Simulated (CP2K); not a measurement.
The system is KNbO3.

```
CELL_PARAMETERS angstrom
4.02918 0.00000 0.00000
0.00000 4.02918 0.00000
0.00000 0.00000 4.02918
ATOMIC_POSITIONS crystal
Nb 0.50000 0.50000 0.50000
K 0.00000 0.00000 0.00000
O 0.50000 0.50000 0.00000
O 0.50000 0.00000 0.50000
O 0.00000 0.50000 0.50000
```

Measurements of this composition are mostly on another form, of space group No. 38.

Base run:

| Quantity | Value |
| --- | --- |
| Program | CP2K 2026.2 |
| Functional | MS2 |
| Potentials or basis | POTENTIAL_UZH Nb GTH-PBE-q13, K GTH-PBE-q9, O GTH-PBE-q6; DZVP-MOLOPT-PBE-GTH basis |
| Density cutoff | 11565 eV |
| k mesh | 7 × 7 × 7 |
| Occupations | fermi-dirac, width 0.05 eV |
| Spin | no spin polarisation |

Its results: band gap on the k mesh 1.78 eV, indirect (least direct gap 2.47 eV); pressure -2.2 GPa.

Question: The run is repeated on the same cell with these changes: functional from MS2 to LDA. What comes out?

Answer: Band gap on the k mesh 1.41 eV, indirect (least direct gap 2.07 eV); pressure -6.6 GPa.

MS2 gives the wider gap, since meta-GGAs in the generalised Kohn-Sham scheme recover part of the derivative discontinuity.

Caveats: the potentials were made for another functional, which shifts forces and pressure; an odd mesh through Γ misses points on the zone boundary, where band edges often lie; the basis of atomic orbitals isn't converged, which shifts pressures, moduli and gaps.

Wall time of the runs with 5 atoms in the input: LDA single point, 2.3 min; MS2 single point, 5.8 min. They ran on one thread of Arm Neoverse N1. Launch command: `OMP_NUM_THREADS=1 cp2k.psmp -i knbo3_scf.inp -o knbo3_scf.out`. This isn't a like-for-like benchmark. The hosts were shared with other jobs.
